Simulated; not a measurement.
# FeNi (P4/mmm)

These are results of an electronic-structure code, DFT PBE, scalar-relativistic, plane waves, PAW, not measurements.

Plane waves to 420 eV, a k mesh through Γ of 16×16×12 on the computed 2-atom cell and Gaussian smearing (0.10 eV); collinear spin from starting moments 2.93 0.75 μB.

The structure is relaxed at this level of theory with its symmetry kept. Whether it is the stable form of this composition wasn't checked.

Symmetry: P4/mmm, No. 123, tetragonal system. The conventional cell has a = 2.514 Å, b = 2.514 Å, c = 3.580 Å, α = 90.00°, β = 90.00°, γ = 90.00°. Fe (site symmetry 4/mmm) is surrounded by 4 Fe at 2.51 Å and 8 Ni at 2.52 Å. Around Ni (site symmetry 4/mmm) lie 4 Ni at 2.51 Å and 8 Fe at 2.52 Å.

- Volume per atom: 76.3 bohr³
- Formation energy from the elements' standard states (uncorrected): -0.068 eV/atom
- Kohn–Sham band gap: none (metal)
- Density of states at the Fermi level: 1.22 states/eV per cell
- Löwdin character within 0.5 eV of the Fermi level: Fe 3d 53 %, Ni 3d 35 %, unprojected 4 %
- Bulk modulus: 185 GPa
- Its pressure derivative: 4.1
- Bader charges (e): Fe (1 in the cell) 0.25, Ni (1 in the cell) -0.25
- Total moment: 3.26 μB per cell
- Site moments (μB; atoms counted from 1 over the whole cell): Fe (atom 1) 2.66, Ni (atom 2) 0.68

Only this magnetic start was tried.

Timing: 11 of the runs behind this took 17 s to 2.2 min of wall time each (median 99 s), on one thread of Arm Neoverse V1 (where recorded). Of these: PBE fixed-volume relaxation (7 runs), 83 s to 1.9 min each; PBE cell relaxation, 2.2 min. The times give a sense of scale, and aren't a controlled comparison. Some hosts were shared with other jobs. The program was a development build.
